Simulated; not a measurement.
Wanted: the native input for a run.

```yaml
Task: relaxation of cell and atoms
Functional: PBE
Potentials_or_basis: built-in PAW
Cutoff: "420 eV (not typed: the program's choice for these potentials)"
k_mesh: 9 × 9 × 6
Occupations: fermi-dirac, width 0.05 eV
Spin: no spin polarisation
```

Crystal: CdH2O2.

```
Cd O H
1.0
     3.51553    0.00000    0.00000
    -1.75776    3.04453    0.00000
     0.00000    0.00000    4.64298
Cd O H
1 2 2
Cartesian
  0.0000 0.0000 0.0000
  0.0000 2.0297 1.1172
  1.7578 1.0148 3.5257
  0.0000 2.0297 2.0849
  1.7578 1.0148 2.5581
```

The cell comes from a database or a generator and needn't be the stable form of this composition.

One way to write it, as run:

input.yaml

```yaml
crystal:
  lattice:
    - [3.5155259648, 0.0, 0.0]
    - [-1.7577629824, 3.0445347932, 0.0]
    - [0.0, 0.0, 4.64297929]
  atoms:
    - { symbol: Cd, position: [0.0, 0.0, 0.0] }
    - { symbol: O, position: [0.3333333333, 0.6666666667, 0.240628] }
    - { symbol: O, position: [0.6666666667, 0.3333333333, 0.759372] }
    - { symbol: H, position: [0.3333333333, 0.6666666667, 0.44903928] }
    - { symbol: H, position: [0.6666666667, 0.3333333333, 0.55096072] }
hamiltonian:
  xc: pbe
  pseudopotentials: { kind: paw }
kpoints:
  mp_grid: { grid: [9, 9, 6] }
scf:
  occupations: { method: fermi_dirac, width: 0.05 }
output:
  forces: true
  stress: true
  eigenvalues: true
relax:
  f_tol: 0.01
  max_steps: 40
  cell: { stress_tol: 0.05 }
```

Potentials or basis: built-in PAW.

Launch:

```console
$ dft run input.yaml --threads 2 --pin off --max-ram 5632MiB --backend cpu --events-out ev --progress --plain --runs-dir out
```

Results of the run:

* Relaxed volume: 10.68 Å³/atom
* Relaxed cell: a = 3.576 Å, b = 3.576 Å, c = 4.823 Å, α = 90.00°, β = 90.00°, γ = 120.00°
* Space group after relaxing (to 0.05 Å): P-3m1 (No. 164)
* Energy gained by relaxing: 6.1 meV/atom
* Ionic steps: 11
* Pressure after relaxing: 0.0 GPa
* Band gap on the k mesh: 1.71 eV, indirect (least direct gap 1.95 eV)

Caveat: odd divisions of the mesh miss points on the zone boundary, where band edges often lie, so the gap on the mesh can be too wide; the plane-wave basis is chosen anew once the cell has moved, so the energies of steps on either side of that aren't comparable; the pressure holds a Pulay correction of +0.6 GPa for the finite cutoff.

Wall time 13 s on 2 threads of Intel(R) Xeon(R) 6975P-C (Granite Rapids), with other jobs on the host, peak memory 0.42 GiB.
